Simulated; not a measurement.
**KIO$_{3}$: pressure against volume**

KIO$_{3}$, R3m, a = 6.298 Å, c = 8.306 Å. The structure is a COD entry; whether it is the stable form wasn't checked. The program: PBE, PAW, 420 eV, Γ-centred 6×6×6 mesh on 5 atoms, Gaussian smearing 0.02 eV; no spin polarisation. Shape and atoms are relaxed at each volume; pressure is positive in compression.

| V (Å³/atom) | P (GPa) |
| --- | --- |
| 16.740 | 3.52 |
| 17.310 | 2.28 |
| 17.881 | 1.33 |
| 18.452 | 0.60 |
| 19.022 | 0.02 |
| 19.593 | ? |
| 20.164 | -0.76 |
| 20.925 | -1.09 |

**Question.** Take V0 = 19.022 Å³/atom, count pressures from its P0 = 0.02 GPa, fit the third-order Birch–Murnaghan form to the other rows, and predict the missing pressure.

**Answer.** With the Eulerian strain f = ½[(V0/V)^(2/3) − 1] and y = (P − P0)/[3f(1 + 2f)^(5/2)], the form is the line y = B0 + 1.5 B0 (B0′ − 4) f. Rows (f, y): 0.04447, 21.20; 0.03245, 19.84; 0.02105, 18.71; 0.01024, 17.95; -0.01906, 15.03; -0.03079, 14.09. Means f = 0.009727, y = 17.803; Σ(Δf)² = 0.004322, ΣΔfΔy = 0.4049; the slope is their ratio. y = 16.89 + 93.68 f GPa, so B0 = 16.9 GPa and B0′ = 4 + 2 × (93.68)/(3 × 16.89) = 7.70. At V = 19.593, f = -0.00976, y = 15.976 and P = -0.43 GPa. The run gave -0.43 GPa, the same to the digits shown.

Wall-clock times with 5 atoms in the input, where recorded: PBE fixed-volume relaxation (7 runs), 38 to 44 s each; PBE cell relaxation, 64 s. They ran on one thread of Arm Neoverse V2. Each time covers all that its run computed. The hosts were shared, so the times are rough. The program was a development build.
